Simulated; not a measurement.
The system is VO2.

```xyz
12
Lattice="5.4365 0.0000 0.0000 0.0000 4.5050 0.0000 -2.0368 0.0000 5.0376" Properties=species:S:1:pos:R:3 pbc="T T T"
V     0.8552    0.0190    1.2351
V     3.5629    2.2715    1.2837
V     2.5445    4.4860    3.8025
V    -0.1632    2.2335    3.7540
O     1.9734    1.3453    0.5085
O     2.4447    3.5978    2.0103
O     1.4263    3.1596    4.5291
O     0.9550    0.9072    3.0274
O    -1.2905    3.5964    4.5386
O     3.6718    1.3439    3.0178
O     4.6902    0.9086    0.4990
O    -0.2721    3.1611    2.0198
```

The cell is a database's computed one.

Base run:

* Program: an electronic-structure code
* Functional: PBE
* Potentials or basis: built-in PAW
* Cutoff: 420 eV (not typed: the program's choice for these potentials)
* k mesh: 5 × 6 × 5
* Occupations: gaussian, width 0.014 eV
* Spin: collinear spin, ferromagnetic start
* Starting moments: [2.0, 2.0, 2.0, 2.0, 0.0, 0.0, 0.0, 0.0, 0.0, 0.0, 0.0, 0.0] μB

Its results: band gap on the k mesh none (metal or under the smearing width); pressure -8.4 GPa; net moment 4.00 μB per cell; site moments V +0.84; O -0.06 μB; largest force 0.276 eV/Å.

Problem. The run is repeated on the same cell with these changes: functional from PBE to PBEsol; occupations from gaussian, width 0.014 eV to fermi-dirac, width 0.05 eV. What comes out?

Solution. Band gap on the k mesh none (metal or under the smearing width); pressure -15.8 GPa; net moment 4.00 μB per cell; site moments V +0.84; O -0.06 μB; largest force 0.334 eV/Å.

Caveats: semilocal functionals often make such compounds metallic where correlation or magnetic order opens a gap, which also shifts bond lengths; so large a pressure means that the cell lies far from this level's equilibrium, or that cutoff or potentials fall short (some runs); the PAW data sets come from PBE, with cores solved anew for the run's functional, which leaves a small shift of forces and pressure (some runs).

Wall-clock times with 12 atoms in the input: PBE single point, 60 s; PBEsol band structure, 95 s. They ran on 4 threads of Intel Xeon at 2.5 GHz (Skylake/Cascade Lake). Launch command: `dft run input.yaml --threads 4 --pin off --max-ram 11264MiB --backend cpu --events-out ev --progress --plain --runs-dir out`. The times give a sense of scale, and aren't a controlled comparison. The hosts were shared, so the times are rough. The program was a development build.
